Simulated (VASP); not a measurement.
# SrHfO3 (Pm-3m) in VASP: Born charges and dielectric tensor with LDA

Aim: the Born charges and dielectric tensor of SrHfO3 with LDA.

Program: VASP 6.6.1. These are calculated values, not measurements. Logs are shortened: lines on timing, memory, paths and dates and some standing lists are left out, and cuts for length are marked.

### Step 1. The structure

It takes space group Pm-3m (No. 221, cubic). The conventional cell has a = 4.095 Å, b = 4.095 Å, c = 4.095 Å, α = 90.00°, β = 90.00°, γ = 90.00°. Sr (site symmetry m-3m) is surrounded by 12 O at 2.90 Å. Around Hf (site symmetry m-3m) lie 6 O at 2.05 Å. O (site symmetry 4/mmm) has 2 Hf at 2.05 Å as nearest neighbours.

The cell comes from a database or a generator and needn't be the stable form of this composition.

### Step 2. Born charges and dielectric tensor, LDA

Input file INCAR:

```
ALGO = Fast
EDIFF = 1E-8
ENCUT = 600
IBRION = 8
ISIF = 2
ISMEAR = 0
LASPH = True
LCHARG = False
LEPSILON = True
LREAL = False
LWAVE = False
NELM = 100
NSW = 1
PREC = Accurate
SIGMA = 0.02
```

Input file KPOINTS:

```
k-points
0
Gamma
  6 6 6
```

Input file POSCAR:

```
SrHfO3
1.0
    4.0947100000      0.0000000000      0.0000000000
    0.0000000000      4.0947100000      0.0000000000
    0.0000000000      0.0000000000      4.0947100000
Sr Hf O
1 1 3
Direct
    0.5000000000      0.5000000000      0.5000000000
    0.0000000000      0.0000000000      0.0000000000
    0.0000000000      0.5000000000      0.0000000000
    0.0000000000      0.0000000000      0.5000000000
    0.5000000000      0.0000000000      0.0000000000
```

Potentials or basis: VASP PAW LDA potentials, release 64 (Sr_sv, Hf_pv, O).

Launch:

```bash
> cat potpaw_LDA.64/Sr_sv/POTCAR potpaw_LDA.64/Hf_pv/POTCAR potpaw_LDA.64/O/POTCAR > POTCAR
> mpirun -np 1 vasp_std > vasp.out
```

OUTCAR:

```text
EDIFF = 1E-8
   ENCUT = 600
   IBRION = 8
   ISIF = 2
   ISMEAR = 0
   LASPH = True
   LEPSILON = True
   LREAL = False
   NELM = 100
   NSW = 1
   PREC = Accurate

 ion  position               nearest neighbor table
   1  0.500  0.500  0.500-   3 2.90   4 2.90   5 2.90   3 2.90   5 2.90   4 2.90   5 2.90   5 2.90
                             3 2.90   4 2.90   3 2.90   4 2.90   2 3.55   2 3.55   2 3.55   2 3.55
   2  0.000  0.000  0.000-   3 2.05   4 2.05   5 2.05   4 2.05   3 2.05   5 2.05   1 3.55   1 3.55
                             1 3.55   1 3.55   1 3.55   1 3.55   1 3.55   1 3.55
   3  0.000  0.500  0.000-   2 2.05   2 2.05   1 2.90   1 2.90   1 2.90   1 2.90
   4  0.000  0.000  0.500-   2 2.05   2 2.05   1 2.90   1 2.90   1 2.90   1 2.90
   5  0.500  0.000  0.000-   2 2.05   2 2.05   1 2.90   1 2.90   1 2.90   1 2.90

  LATTYP: Found a simple cubic cell.
 ALAT       =     4.0947100000

  Lattice vectors:

 A1 = (   4.0947100000,   0.0000000000,   0.0000000000)
 A2 = (   0.0000000000,   4.0947100000,   0.0000000000)
 A3 = (   0.0000000000,   0.0000000000,   4.0947100000)

Analysis of symmetry for initial positions (statically):
=====================================================================
 Subroutine PRICEL returns:
 Original cell was already a primitive cell.

 Routine SETGRP: Setting up the symmetry group for a
 simple cubic supercell.

 Subroutine GETGRP returns: Found 48 space group operations
 (whereof 48 operations were pure point group operations)
 out of a pool of 48 trial point group operations.

The static configuration has the point symmetry O_h .

Analysis of symmetry for dynamics (positions and initial velocities):
=====================================================================
 Subroutine PRICEL returns:
 Original cell was already a primitive cell.

 Routine SETGRP: Setting up the symmetry group for a
 simple cubic supercell.

 Subroutine GETGRP returns: Found 48 space group operations
 (whereof 48 operations were pure point group operations)
 out of a pool of 48 trial point group operations.

The dynamic configuration has the point symmetry O_h .

 Subroutine INISYM returns: Found 48 space group operations
 (whereof 48 operations are pure point group operations),
 and found     1 'primitive' translations

----------------------------------------------------------------------------------------

                                     Primitive cell

  volume of cell :      68.6546

  direct lattice vectors                    reciprocal lattice vectors
     4.094710000  0.000000000  0.000000000     0.244217539  0.000000000  0.000000000
     0.000000000  4.094710000  0.000000000     0.000000000  0.244217539  0.000000000
     0.000000000  0.000000000  4.094710000     0.000000000  0.000000000  0.244217539

  length of vectors
     4.094710000  4.094710000  4.094710000     0.244217539  0.244217539  0.244217539

  position of ions in fractional coordinates (direct lattice)
     0.500000000  0.500000000  0.500000000
     0.000000000  0.000000000  0.000000000
     0.000000000  0.500000000  0.000000000
     0.000000000  0.000000000  0.500000000
     0.500000000  0.000000000  0.000000000

[... 735 lines left out ...]
    -0.01122  0.00000 -0.00000
     0.00000  0.04095  0.00000
    -0.00000  0.00000 -0.01122

 MACROSCOPIC STATIC DIELECTRIC TENSOR (including local field effects in DFT)
 ------------------------------------------------------
           4.451100     0.000000     0.000000
           0.000000     4.451100     0.000000
           0.000000    -0.000000     4.451100
 ------------------------------------------------------

 PIEZOELECTRIC TENSOR (including local field effects)  for field in x, y, z        (e  Angst)
          XX          YY          ZZ          XY          YZ          ZX
  --------------------------------------------------------------------------------
  x     0.00000     0.00000     0.00000     0.00000     0.00000     0.00000
  y     0.00000     0.00000     0.00000     0.00000     0.00000     0.00000
  z     0.00000     0.00000     0.00000     0.00000     0.00000     0.00000

 PIEZOELECTRIC TENSOR (including local field effects)  for field in x, y, z        (C/m^2)
          XX          YY          ZZ          XY          YZ          ZX
  --------------------------------------------------------------------------------
  x     0.00000     0.00000     0.00000     0.00000     0.00000     0.00000
  y     0.00000     0.00000     0.00000     0.00000     0.00000     0.00000
  z     0.00000     0.00000     0.00000     0.00000     0.00000     0.00000

 BORN EFFECTIVE CHARGES (including local field effects) (in |e|, cummulative output)
 ---------------------------------------------------------------------------------
 ion    1
    1     2.57662    -0.00000     0.00000
    2     0.00000     2.57662     0.00000
    3     0.00000     0.00000     2.57662
 ion    2
    1     5.75532    -0.00000    -0.00000
    2    -0.00000     5.75532    -0.00000
    3     0.00000     0.00000     5.75532
 ion    3
    1    -1.86987    -0.00000     0.00000
    2    -0.00000    -4.59219     0.00000
    3     0.00000    -0.00000    -1.86987
 ion    4
    1    -1.86987     0.00000    -0.00000
    2     0.00000    -1.86987    -0.00000
    3     0.00000     0.00000    -4.59219
 ion    5
    1    -4.59219     0.00000     0.00000
    2     0.00000    -1.86987    -0.00000
    3    -0.00000    -0.00000    -1.86987

 INTERNAL STRAIN TENSOR FOR ION    5 for displacements in x,y,z  (eV/Angst):
          X           Y           Z          XY          YZ          ZX
  --------------------------------------------------------------------------------
  x     0.00000     0.00000     0.00000     0.00000     0.00000     0.00000
  y     0.00000     0.00000     0.00000     0.00000     0.00000     0.00000
  z     0.00000     0.00000     0.00000     0.00000     0.00000     0.00000

 SECOND DERIVATIVES (NOT SYMMETRIZED)
 ------------------------------------
               1X          1Y          1Z          2X          2Y          2Z          3X          3Y          3Z          4X          4Y          4Z          5X          5Y          5Z
  1X    -1.389434   -0.000000   -0.000000    3.085379    0.000000    0.000000   -1.404832    0.000000    0.000000   -1.404832   -0.000000    0.000000    1.113719   -0.000000   -0.000000
  1Y    -0.000000   -1.389434   -0.000000    0.000000    3.085379    0.000000   -0.000000    1.113719   -0.000000   -0.000000   -1.404832    0.000000    0.000000   -1.404832    0.000000
  1Z    -0.000000   -0.000000   -1.389434    0.000000    0.000000    3.085379    0.000000    0.000000   -1.404832   -0.000000   -0.000000    1.113719    0.000000    0.000000   -1.404832
  2X     3.083730    0.000000    0.000000  -12.433175   -0.000000    0.000000    0.155878    0.000000    0.000000    0.155878   -0.000000    0.000000    9.037690    0.000000    0.000000
  2Y    -0.000000    3.083730    0.000000   -0.000000  -12.433175    0.000000    0.000000    9.037690   -0.000000   -0.000000    0.155878    0.000000    0.000000    0.155878    0.000000
  2Z     0.000000   -0.000000    3.083730    0.000000    0.000000  -12.433175    0.000000    0.000000    0.155878    0.000000    0.000000    9.037690    0.000000    0.000000    0.155878
  3X    -1.405606    0.000000    0.000000    0.154987    0.000000    0.000000   -1.837824    0.000000    0.000000   -0.827126    0.000000    0.000000    3.915569    0.000000    0.000000
  3Y    -0.000000    1.111780    0.000000    0.000000    9.036527   -0.000000    0.000000  -17.975127    0.000000   -0.000000    3.913410   -0.000000   -0.000000    3.913410   -0.000000
  3Z     0.000000    0.000000   -1.405606    0.000000    0.000000    0.154987    0.000000    0.000000   -1.837824    0.000000    0.000000    3.915569    0.000000    0.000000   -0.827126
  4X    -1.405606    0.000000    0.000000    0.154987    0.000000    0.000000   -0.827126    0.000000    0.000000   -1.837824    0.000000    0.000000    3.915569    0.000000    0.000000
  4Y     0.000000   -1.405606    0.000000    0.000000    0.154987    0.000000    0.000000    3.915569    0.000000    0.000000   -1.837824    0.000000    0.000000   -0.827126    0.000000
  4Z     0.000000    0.000000    1.111780    0.000000    0.000000    9.036527   -0.000000   -0.000000    3.913410    0.000000    0.000000  -17.975127   -0.000000   -0.000000    3.913410
  5X     1.111780   -0.000000    0.000000    9.036527    0.000000    0.000000    3.913410   -0.000000   -0.000000    3.913410   -0.000000   -0.000000  -17.975127    0.000000    0.000000
  5Y     0.000000   -1.405606    0.000000    0.000000    0.154987    0.000000    0.000000    3.915569    0.000000    0.000000   -0.827126    0.000000    0.000000   -1.837824    0.000000
  5Z     0.000000    0.000000   -1.405606    0.000000    0.000000    0.154987    0.000000    0.000000   -0.827126    0.000000    0.000000    3.915569    0.000000    0.000000   -1.837824

 Eigenvectors and eigenvalues of the dynamical matrix
 ----------------------------------------------------

   1 f  =   17.536385 THz   110.184356 2PiTHz  584.950834 cm-1    72.524628 meV
             X         Y         Z           dx          dy          dz
      2.047355  2.047355  2.047355    -0.009081    0.031494   -0.000000
      0.000000  0.000000  0.000000    -0.036734    0.127398   -0.000000
      0.000000  2.047355  0.000000    -0.058826   -0.907069   -0.000000
      0.000000  0.000000  2.047355    -0.058826    0.204018    0.000000
      2.047355  0.000000  0.000000     0.261543    0.204018   -0.000000
[... 105 lines left out ...]
  15 f/i=    1.742958 THz    10.951330 2PiTHz   58.138832 cm-1     7.208293 meV
             X         Y         Z           dx          dy          dz
      2.047355  2.047355  2.047355    -0.003313    0.069158    0.740993
      0.000000  0.000000  0.000000     0.000932   -0.019455   -0.208445
      0.000000  2.047355  0.000000     0.001899   -0.018167   -0.424816
      0.000000  0.000000  2.047355     0.001899   -0.039649   -0.194647
      2.047355  0.000000  0.000000     0.000870   -0.039649   -0.424816

--------------------------------------------------------------------------------------------------------

 MACROSCOPIC STATIC DIELECTRIC TENSOR IONIC CONTRIBUTION
 ------------------------------------------------------
           5.686918    -0.000000    -0.000000
           0.000000     5.686918     0.000000
          -0.000000     0.000000     5.686918
 ------------------------------------------------------

 ELASTIC MODULI CONTR FROM IONIC RELAXATION (kBar)
 Direction    XX          YY          ZZ          XY          YZ          ZX
 --------------------------------------------------------------------------------
 XX           0.0000      0.0000      0.0000      0.0000      0.0000      0.0000
 YY           0.0000      0.0000      0.0000      0.0000      0.0000      0.0000
 ZZ           0.0000      0.0000      0.0000      0.0000      0.0000      0.0000
 XY           0.0000      0.0000      0.0000      0.0000      0.0000      0.0000
 YZ           0.0000      0.0000      0.0000      0.0000      0.0000      0.0000
 ZX           0.0000      0.0000      0.0000      0.0000      0.0000      0.0000
 --------------------------------------------------------------------------------

 PIEZOELECTRIC TENSOR IONIC CONTR  for field in x, y, z        (C/m^2)
          XX          YY          ZZ          XY          YZ          ZX
  --------------------------------------------------------------------------------
  x     0.00000     0.00000     0.00000     0.00000     0.00000     0.00000
  y     0.00000     0.00000     0.00000     0.00000     0.00000     0.00000
  z     0.00000     0.00000     0.00000     0.00000     0.00000     0.00000
```

Run time: 12 min. Hardware: 1 thread of Intel Xeon 6975P-C (Granite Rapids), shared host; peak memory 0.55 GiB.

Results:

```yaml
Band_gap_on_the_k_mesh: 3.61 eV, indirect (least direct gap 3.89 eV)
Electronic_dielectric_tensor_diagonal: 4.45
Born_charges_mean_of_the_diagonal: Sr +2.58; Hf +5.76; O -2.78 e
Highest_phonon_frequency_at_Γ_LO-TO_splitting_left_out: 585 cm⁻¹
Most_unstable_mode: 58i cm⁻¹
```

Levels at points of the mesh, in eV from the valence-band top:
```tsv
k point	band 16	band 17	band 18	band 19	band 20	band 21	band 22	band 23
(0.00, 0.00, 0.00)	-1.04	-0.28	-0.28	-0.28	3.61	3.61	3.61	4.58
(0.50, 0.00, 0.00)	-2.07	-1.75	-0.47	-0.47	4.20	6.43	6.56	6.57
(0.50, 0.50, 0.00)	-1.47	-1.47	-0.90	-0.08	6.49	6.49	6.75	6.95
(0.50, 0.50, 0.50)	-3.58	0.00	0.00	0.00	6.16	6.16	6.16	8.23
```

Phonon frequencies in cm⁻¹ (negative: imaginary):
| q point | frequencies |
| --- | --- |
| (0.000, 0.000, 0.000) | -58 -58 -58 0 0 0 131 131 131 188 188 188 585 585 585 |

Electronic dielectric tensor:
```
4.45 0.00 0.00
0.00 4.45 0.00
0.00 0.00 4.45
```

Born effective charge tensors (e):
atom 1, Sr
```
2.58 0.00 0.00
0.00 2.58 0.00
0.00 0.00 2.58
```
atom 2, Hf
```
5.76 0.00 0.00
0.00 5.76 0.00
0.00 0.00 5.76
```
atom 3, O
```
-1.87  0.00  0.00
 0.00 -4.59  0.00
 0.00  0.00 -1.87
```
atom 4, O
```
-1.87  0.00  0.00
 0.00 -1.87  0.00
 0.00  0.00 -4.59
```
atom 5, O
```
-4.59  0.00  0.00
 0.00 -1.87  0.00
 0.00  0.00 -1.87
```

Caveat: some modes are imaginary; spin-orbit coupling is left out, which moves the levels of the heavy elements.
